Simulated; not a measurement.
TiI2: competing structures

Level of theory: DFT PBE, scalar-relativistic, plane waves, PAW. All cells share a 420 eV cutoff and Γ-centred k meshes spaced at most about 0.3 Å⁻¹ (about 0.25 or finer for metals, 2π included). Spin is collinear.

Energies over the elements count from the elements' standard structures at the same level, with no fitted energy shifts.

These are static total energies at zero pressure. The comparison covers the computed candidates alone. No dispersion correction is applied, so the spacing and binding between layers, chains or molecules are poorly described (P-3m1), and this can change margins and order among such cells. Spin–orbit coupling, which can matter for I, is left out. Kohn–Sham gaps at this level usually fall short of measured ones. The missing spin–orbit coupling can work the other way here. The reference form of I is held partly by dispersion forces, which this level lacks. Another magnetic order may lie lower.

Invented guesses and database cells were relaxed alike, and ends that match in structure, energy and magnetic state were merged. ΔE counts from the first row. Coordination counts I atoms around Ti (those within 1.25 times the shortest such distance or 1.15 times the sum of covalent radii; the shortest distance is added where it is long for a bond). The ends were matched against large subsets of the Crystallography Open Database and the Materials Project, so a missing match doesn't prove that a structure is unreported.

```tsv
#	reached from	type and space group	atoms	Å³/atom	coordination	ΔE (meV/atom)	gap on mesh (eV)	moments	in databases
1	a Materials Project cell	cadmium iodide, P-3m1 (No. 164)	3	37.3	Ti 6	0	0.00	parallel, 1.6 μB	Materials Project
2	HfO2 type (Fm-3m)	fluorite, Fm-3m (No. 225)	3	31.5	Ti 8	320	0.85	parallel, 1.7 μB	no match
3	TbCd2 type (P6/mmm)	P6/mmm (No. 191)	3	32.8	Ti 12 from 3.7 Å	1394	0.00	parallel, 2.2 μB, with smaller opposite ones on I	no match
```

The lowest: Space group P-3m1 (No. 164), trigonal, a = 4.062 Å, c = 7.823 Å. Around Ti lie 6 I at 2.89 Å; I is surrounded by 3 Ti at 2.89 Å. Its energy over the elements is −0.66 eV/atom. It lies below the elements, which doesn't yet make it stable against other compounds or structures. Materials Project cells can be hypothetical, and an observed structure of this formula, if there is one, may be missing.

```cif
data_structure
_symmetry_space_group_name_H-M 'P-3m1'
_symmetry_Int_Tables_number 164
_cell_length_a 4.0621
_cell_length_b 4.0621
_cell_length_c 7.8235
_cell_angle_alpha 90.000
_cell_angle_beta 90.000
_cell_angle_gamma 120.000
_cell_volume 111.80
loop_
_atom_site_label
_atom_site_type_symbol
_atom_site_symmetry_multiplicity
_atom_site_Wyckoff_symbol
_atom_site_fract_x
_atom_site_fract_y
_atom_site_fract_z
_atom_site_occupancy
Ti1 Ti 1 a 0.00000 0.00000 0.00000 1
I1 I 2 d 0.33333 0.66667 0.21680 1
```

The second: Space group Fm-3m (No. 225), cubic, a = 7.232 Å. Ti is surrounded by 8 I at 3.13 Å; I has 4 Ti at 3.13 Å and 6 I at 3.62 Å. Counting I atoms around Ti, the first has Ti 6 and the second has Ti 8. Cells relaxed within their symmetry can be saddle points. Some structure types and database cells were kept out of the candidates from the start, so a known form may be missing.
